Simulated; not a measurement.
# LaNi4B (P6/mmm): how the settings move a single-point run, part 2 of 2

How sensitive is a single-point run of LaNi4B (P6/mmm) to its settings? A reference run comes first, then five runs with altered input.

Reference level DFT PBE, scalar-relativistic, plane waves, PAW. Earlier steps stand in the parts before.

## Step 5: Variant: pseudopotentials.kind nc, lower_state_search left out

The input, input.yaml:

```yaml
crystal:
  lattice:
    - [5.106626589953, 0.0, 0.0]
    - [-2.553313294977, 4.422468354541, 0.0]
    - [0.0, 0.0, 7.0146848962]
  atoms:
    - { symbol: La, position: [0.0, 0.0, 0.5] }
    - { symbol: La, position: [0.0, 0.0, 0.0] }
    - { symbol: Ni, position: [0.5, 0.0, 0.2951188417], spin: 0.8 }
    - { symbol: Ni, position: [0.5, 0.5, 0.2951188417], spin: 0.8 }
    - { symbol: Ni, position: [0.0, 0.5, 0.2951188417], spin: 0.8 }
    - { symbol: Ni, position: [0.0, 0.5, 0.7048811583], spin: 0.8 }
    - { symbol: Ni, position: [0.5, 0.5, 0.7048811583], spin: 0.8 }
    - { symbol: Ni, position: [0.5, 0.0, 0.7048811583], spin: 0.8 }
    - { symbol: Ni, position: [0.3333333333333, 0.6666666666667, 0.0], spin: 0.8 }
    - { symbol: Ni, position: [0.6666666666667, 0.3333333333333, 0.0], spin: 0.8 }
    - { symbol: B, position: [0.3333333333333, 0.6666666666667, 0.5] }
    - { symbol: B, position: [0.6666666666667, 0.3333333333333, 0.5] }
basis:
  ecutwfc: 420
  ecutrho_ratio: 4
kpoints:
  mp_grid: { grid: [6, 6, 4] }
hamiltonian:
  xc: pbe
  pseudopotentials: { kind: nc }
scf:
  occupations: { method: gaussian, width: 0.05 }
output:
  forces: true
  stress: true
magnetization:
  spin_polarized: true
```

On the command line:

```bash
$ dft run input.yaml --threads 4 --pin off --max-ram 8192MiB --backend cpu --events-out ev --progress --plain --runs-dir out
```

The program printed, shortened:

```text
Warning: basis.ecutwfc = 420 eV is below the records' recommended 1496.626244 eV, and the density's cutoff is lower with it unless basis.ecutrho_ratio is high enough to keep the records' density cutoff: compare with a run at a higher cutoff
Warning: basis.ecutrho_ratio = 4 (ecutrho = 1680 eV) is below the records' recommended 5986.504974 eV
Warning: RAYON_NUM_THREADS=4 ignored (pool sized by the plan → 4); use --threads N
[...]
Pseudopotentials: kind: nc
Pseudopotential: La, nc, valence charge 11, recommended cutoff 1496.626244 eV (normal), La.nc.paw
Pseudopotential: Ni, nc, valence charge 18, recommended cutoff 1400 eV (normal), Ni.nc.paw
Pseudopotential: B, nc, valence charge 3, recommended cutoff 1116 eV (normal), B.nc.paw
Functional definition: PBE
[...]
Crystal: 12 atoms, lattice volume = 158.419 Å³
Basis set: ecut = 420 eV, 3113 PW (Γ), exchange–correlation on 72×72×96 points (8 copies of the dense FFT grid, shifted against one another)
Bands: 108, of which v1, the nominal top of the filled ones, is band 86 counted from 1 (85 counted from 0)
Symmetry: 24 space group operations
Space group: P6/mmm (ITA 191), of the structure as read, at distance tolerance 5.4e-5 Å
[...]
WARN: the starting moments were not kept: the SCF closed with an absolute magnetisation of 5.3e-5 μB, where they sum to 6.4 μB in size (8 sites). That is at most 0.1 of that sum. Measured as dr2_m measures the in/out step, that magnetisation stands 3.5e-10 eV from none, at or under the [...]
SCF converged after 19 iterations
Magnetization: -0.0000 μB (86.0000 up, 86.0000 down)
Absolute magnetization: 0.0001 μB (∫|ρ↑−ρ↓|)
Spin contamination: 0.0000 ħ² per cell (⟨S²⟩ above its minimum at these occupations)
[...]
Free energy (F): -37295.222223 eV
[...]
E sigma→0 (E₀):  -37295.216428 eV
Entropy (-TS):   -0.011590 eV (-0.966 meV/atom)
Fermi energy:    18.209453 eV
[...]
--- Forces (eV/Å), atoms counted from 1 ---
  atom   1  La     0.00000000    -0.00000000     0.00000000
  atom   2  La     0.00000000     0.00000000     0.00000000
  atom   3  Ni     0.00000000     0.00000000     2.26346651
  atom   4  Ni     0.00000000    -0.00000000     2.26346651
  atom   5  Ni    -0.00000000     0.00000000     2.26346651
  atom   6  Ni     0.00000000    -0.00000000    -2.26346651
  atom   7  Ni    -0.00000000     0.00000000    -2.26346651
  atom   8  Ni    -0.00000000     0.00000000    -2.26346651
[...]
--- Stress (GPa, compression-positive) ---
      -17.904913       0.000000       0.000000
       -0.000000     -17.904913       0.000000
        0.000000       0.000000     -25.344683
  P = ⅓ Tr σ = -20.3848 GPa (-203.848 kbar)
```

Wall time 18 s (4 threads of Intel Xeon 6975P-C (Granite Rapids), shared host); peak memory 0.88 GiB.

A change of potentials puts the total energy on another scale; the pressure goes from 0.0 to -20.4 GPa and the largest force goes from 0.00 to 2.26 eV/Å. The search for lower states changed too. The cutoff is far under what these potentials recommend, so these values carry a basis error that can be large.

## Step 6: Changing settings: mp_grid.grid [8, 8, 5], lower_state_search left out

The input, input.yaml:

```yaml
crystal:
  lattice:
    - [5.106626589953, 0.0, 0.0]
    - [-2.553313294977, 4.422468354541, 0.0]
    - [0.0, 0.0, 7.0146848962]
  atoms:
    - { symbol: La, position: [0.0, 0.0, 0.5] }
    - { symbol: La, position: [0.0, 0.0, 0.0] }
    - { symbol: Ni, position: [0.5, 0.0, 0.2951188417], spin: 0.8 }
    - { symbol: Ni, position: [0.5, 0.5, 0.2951188417], spin: 0.8 }
    - { symbol: Ni, position: [0.0, 0.5, 0.2951188417], spin: 0.8 }
    - { symbol: Ni, position: [0.0, 0.5, 0.7048811583], spin: 0.8 }
    - { symbol: Ni, position: [0.5, 0.5, 0.7048811583], spin: 0.8 }
    - { symbol: Ni, position: [0.5, 0.0, 0.7048811583], spin: 0.8 }
    - { symbol: Ni, position: [0.3333333333333, 0.6666666666667, 0.0], spin: 0.8 }
    - { symbol: Ni, position: [0.6666666666667, 0.3333333333333, 0.0], spin: 0.8 }
    - { symbol: B, position: [0.3333333333333, 0.6666666666667, 0.5] }
    - { symbol: B, position: [0.6666666666667, 0.3333333333333, 0.5] }
basis:
  ecutwfc: 420
  ecutrho_ratio: 4
kpoints:
  mp_grid: { grid: [8, 8, 5] }
hamiltonian:
  xc: pbe
scf:
  occupations: { method: gaussian, width: 0.05 }
output:
  forces: true
  stress: true
  write_density: true
  write_potential: true
  elf: true
  volumetric_format: npy
magnetization:
  spin_polarized: true
```

On the command line:

```bash
$ dft run input.yaml --threads 4 --pin off --max-ram 8192MiB --backend cpu --events-out ev --progress --plain --runs-dir out
```

The program printed, shortened:

```text
Warning: RAYON_NUM_THREADS=4 ignored (pool sized by the plan → 4); use --threads N
[...]
[... 5 set-up lines as earlier in the session ...]
[...]
Crystal: 12 atoms, lattice volume = 158.419 Å³
Basis set: ecut = 420 eV, 3113 PW (Γ), exchange–correlation on 72×72×96 points (8 copies of the dense FFT grid, shifted against one another)
Bands: 108, of which v1, the nominal top of the filled ones, is band 86 counted from 1 (85 counted from 0)
[... 2 set-up lines as earlier in the session ...]
Magnetic group: BNS 191.233 (UNI 1463), of the structure as read, at distance tolerance 5.4e-5 Å
k-points: 30 of 320
[...]
Starting moments: Σ|m| = 6.4 μB on 8 of 12 sites
[...]
WARN: the starting moments were not kept: the SCF closed with an absolute magnetisation of 1.3e-5 μB, where they sum to 6.4 μB in size (8 sites). That is at most 0.1 of that sum. Measured as dr2_m measures the in/out step, that magnetisation stands 2.1e-11 eV from none, at or under the [...]
SCF converged after 16 iterations
Magnetization: -0.0000 μB (86.0000 up, 86.0000 down)
Absolute magnetization: 0.0000 μB (∫|ρ↑−ρ↓|, with the PAW one-centre terms)
Spin contamination: 0.0000 ħ² per cell (⟨S²⟩ above its minimum at these occupations)
[...]
Free energy (F): -59534.757702 eV
[...]
E sigma→0 (E₀):  -59534.754506 eV
Entropy (-TS):   -0.006392 eV (-0.533 meV/atom)
Fermi energy:    16.128350 eV
[...]
--- Forces (eV/Å), atoms counted from 1 ---
  atom   1  La     0.00000000    -0.00000000     0.00000000
  atom   2  La    -0.00000000     0.00000000     0.00000000
  atom   3  Ni     0.00000000     0.00000000     0.00186830
  atom   4  Ni     0.00000000     0.00000000     0.00186830
  atom   5  Ni     0.00000000    -0.00000000     0.00186830
  atom   6  Ni     0.00000000     0.00000000    -0.00186830
  atom   7  Ni     0.00000000    -0.00000000    -0.00186830
  atom   8  Ni    -0.00000000     0.00000000    -0.00186830
[...]
--- Stress (GPa, compression-positive) ---
        0.217785      -0.000000       0.000000
        0.000000       0.217785       0.000000
        0.000000       0.000000      -0.183175
  P = ⅓ Tr σ = 0.0841 GPa (0.841 kbar)
--- Band table (eV; the first three rows and the last of 60) ---
[...]
```

It took 30 s on 4 threads of Intel Xeon 6975P-C (Granite Rapids), shared host; peak memory 1.2 GiB.

Changing the k-point mesh and search for lower states moves the energy by +1.8 meV/atom.

## Step 7: Changing settings: dispersion d3bj, lower_state_search left out

The input, input.yaml:

```yaml
crystal:
  lattice:
    - [5.106626589953, 0.0, 0.0]
    - [-2.553313294977, 4.422468354541, 0.0]
    - [0.0, 0.0, 7.0146848962]
  atoms:
    - { symbol: La, position: [0.0, 0.0, 0.5] }
    - { symbol: La, position: [0.0, 0.0, 0.0] }
    - { symbol: Ni, position: [0.5, 0.0, 0.2951188417], spin: 0.8 }
    - { symbol: Ni, position: [0.5, 0.5, 0.2951188417], spin: 0.8 }
    - { symbol: Ni, position: [0.0, 0.5, 0.2951188417], spin: 0.8 }
    - { symbol: Ni, position: [0.0, 0.5, 0.7048811583], spin: 0.8 }
    - { symbol: Ni, position: [0.5, 0.5, 0.7048811583], spin: 0.8 }
    - { symbol: Ni, position: [0.5, 0.0, 0.7048811583], spin: 0.8 }
    - { symbol: Ni, position: [0.3333333333333, 0.6666666666667, 0.0], spin: 0.8 }
    - { symbol: Ni, position: [0.6666666666667, 0.3333333333333, 0.0], spin: 0.8 }
    - { symbol: B, position: [0.3333333333333, 0.6666666666667, 0.5] }
    - { symbol: B, position: [0.6666666666667, 0.3333333333333, 0.5] }
basis:
  ecutwfc: 420
  ecutrho_ratio: 4
kpoints:
  mp_grid: { grid: [6, 6, 4] }
hamiltonian:
  xc: pbe
  dispersion: d3bj
scf:
  occupations: { method: gaussian, width: 0.05 }
output:
  forces: true
  stress: true
magnetization:
  spin_polarized: true
```

On the command line:

```bash
$ dft run input.yaml --threads 4 --pin off --max-ram 8192MiB --backend cpu --events-out ev --progress --plain --runs-dir out
```

The program printed, shortened:

```text
Warning: RAYON_NUM_THREADS=4 ignored (pool sized by the plan → 4); use --threads N
[...]
[... 5 set-up lines as earlier in the session ...]
[...]
Crystal: 12 atoms, lattice volume = 158.419 Å³
Basis set: ecut = 420 eV, 3113 PW (Γ), exchange–correlation on 72×72×96 points (8 copies of the dense FFT grid, shifted against one another)
Bands: 108, of which v1, the nominal top of the filled ones, is band 86 counted from 1 (85 counted from 0)
[... 2 set-up lines as earlier in the session ...]
Magnetic group: BNS 191.233 (UNI 1463), of the structure as read, at distance tolerance 5.4e-5 Å
k-points: 21 of 144
[...]
Starting moments: Σ|m| = 6.4 μB on 8 of 12 sites
[...]
WARN: the starting moments were not kept: the SCF closed with an absolute magnetisation of 3.0e-5 μB, where they sum to 6.4 μB in size (8 sites). That is at most 0.1 of that sum. Measured as dr2_m measures the in/out step, that magnetisation stands 1.2e-10 eV from none, at or under the [...]
SCF converged after 15 iterations
Magnetization: -0.0000 μB (86.0000 up, 86.0000 down)
Absolute magnetization: 0.0000 μB (∫|ρ↑−ρ↓|, with the PAW one-centre terms)
Spin contamination: 0.0000 ħ² per cell (⟨S²⟩ above its minimum at these occupations)
[...]
Free energy (F): -59539.871807 eV
[...]
E sigma→0 (E₀):  -59539.869766 eV
Entropy (-TS):   -0.004082 eV (-0.340 meV/atom)
Fermi energy:    16.113511 eV
[...]
--- Forces (eV/Å), atoms counted from 1 ---
  atom   1  La     0.00000000    -0.00000000     0.00000000
  atom   2  La     0.00000000    -0.00000000     0.00000000
  atom   3  Ni     0.00000000     0.00000000     0.02403808
  atom   4  Ni    -0.00000000     0.00000000     0.02403808
  atom   5  Ni    -0.00000000    -0.00000000     0.02403808
  atom   6  Ni    -0.00000000     0.00000000    -0.02403808
  atom   7  Ni     0.00000000    -0.00000000    -0.02403808
  atom   8  Ni    -0.00000000     0.00000000    -0.02403808
[...]
--- Stress (GPa, compression-positive) ---
       -5.040832      -0.000000       0.000000
       -0.000000      -5.040832       0.000000
        0.000000       0.000000      -5.039884
  P = ⅓ Tr σ = -5.0405 GPa (-50.405 kbar)
```

Run time: 17 s. Hardware: 4 threads of Intel Xeon 6975P-C (Granite Rapids), shared host; peak memory 1.1 GiB.

The energy moves by -424.3 meV/atom, nearly all of it the dispersion term itself (-424.3 meV/atom); that offset belongs to the model and is no gain or loss of stability; the pressure goes from 0.0 to -5.0 GPa and the largest force goes from 0.00 to 0.02 eV/Å.

## Step 8: Comparison

What follows sums up all 2 parts.

```tsv
run	ending	energy change	pressure (GPa)	gap (eV)	force (eV/Å)	cycles	time
reference	converged	0	0.0	0.00	0.00	-	45 s
1: hubbard.sites [{species: La, l: f, u_eff: 4.0}], hubbard.double_counting fll, lower_state_search left out	converged	+71.1 meV/atom (U changed: no physical gain or loss)	1.3	0.00	0.01	20	18 s
2: mixing.algorithm msr1, mixing.beta 0.3, preconditioner ldos, lower_state_search left out	converged	0.0 meV/atom	0.0	0.00	0.00	14	16 s
3: pseudopotentials.kind nc, lower_state_search left out	converged	not comparable	-20.4	0.00	2.26	19	18 s
4: mp_grid.grid [8, 8, 5], lower_state_search left out	converged	+1.8 meV/atom	0.1	0.00	0.00	16	30 s
5: dispersion d3bj, lower_state_search left out	converged	-424.3 meV/atom (offset of the dispersion model)	-5.0	0.00	0.02	15	17 s
```

Times don't compare one to one where runs were asked for different outputs or read a saved state (see the inputs); cycles may leave out searches for a lower state.

Residual by cycle in the longest SCF loop of each run; runs are numbered as in the table. The quantity is the density residual dr2, in eV.

```tsv
cycle	reference	run 1	run 2	run 3	run 4	run 5
1	1.0e-9	17.2	56.8	3.4e3	56.8	56.8
3	-	1.79	1.47	85.8	1.66	1.66
4	-	5.14	1.26	24	2.06	1.91
6	-	0.121	0.0281	1	0.158	0.136
8	-	0.0189	7.8e-4	0.206	0.00415	0.00347
10	-	1.3e-4	1.1e-5	0.00296	4.9e-5	6.3e-5
11	-	0.0111	3.7e-6	5.3e-4	1.6e-5	1.0e-5
13	-	0.00753	1.9e-8	3.3e-4	7.3e-7	3.2e-7
15	-	3.8e-4	-	1.8e-5	3.3e-8	3.4e-8
17	-	4.0e-6	-	1.0e-7	-	-
18	-	9.9e-8	-	1.1e-8	-	-
20	-	1.7e-9	-	-	-	-
```

Of the converged runs whose energies compare with the reference's, «mp_grid.grid [8, 8, 5], lower_state_search left out» moves the energy most (+1.8 meV/atom). Run 3 ran under the cutoff that the potentials recommend, as the log warns, so basis error is mixed into its values, and swamps them where the cutoff is far short. A changed U is a change of model: its shifts are not errors of convergence.
